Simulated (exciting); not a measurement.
Si: single point with PBE

Si:

```
Si
1.0
     0.00000    2.72185    2.72185
     2.72185    0.00000    2.72185
     2.72185    2.72185    0.00000
Si
2
Direct
  0.50000 0.50000 0.50000
  0.75000 0.75000 0.75000
```

```yaml
Program: exciting sodium
Task: single point
Functional: PBE
Potentials_or_basis: all-electron LAPW+lo, shipped species files, valence relativity iora*
rgkmax: 7.5
k_mesh: 8 × 8 × 8
Occupations: gaussian, width 0.011 eV
Spin: no spin polarisation
outputlevel: normal
gmaxvr_cutoff_of_density_and_potential: 14 1/bohr
lmaxapw_and_lmaxmat: 10
lmaxvr: 8
nempty: 10
Valence_relativity: iora*
epsengy: 1e-05 Ha
epspot: 1e-05 Ha
maxscl: 60
Muffin-tin_radii: Si 2.0 bohr
```

| Property | Result |
| --- | --- |
| Band gap on the k mesh | 0.63 eV, indirect (least direct gap 2.56 eV) |
| All electrons inside the program's atomic spheres | Si 11.77 (radii Si 2.0 bohr) |

Levels at points of the mesh, in eV from the valence-band top:
```tsv
k point	band 1	band 2	band 3	band 4	band 5	band 6	band 7	band 8
(0.00, 0.00, 0.00)	-11.91	0.00	0.00	0.00	2.56	2.56	2.56	3.27
(0.50, 0.00, 0.00)	-9.60	-6.93	-1.19	-1.19	1.51	3.35	3.35	7.72
(0.50, 0.50, 0.00)	-7.80	-7.80	-2.83	-2.83	0.73	0.73	10.04	10.04
```

It took 32 s on 1 thread of Arm Neoverse V1, with other jobs on the host, peak memory 0.13 GiB.

A k mesh can miss the band edges. A hybrid or GW would open this gap; PBE tends to underestimate it.
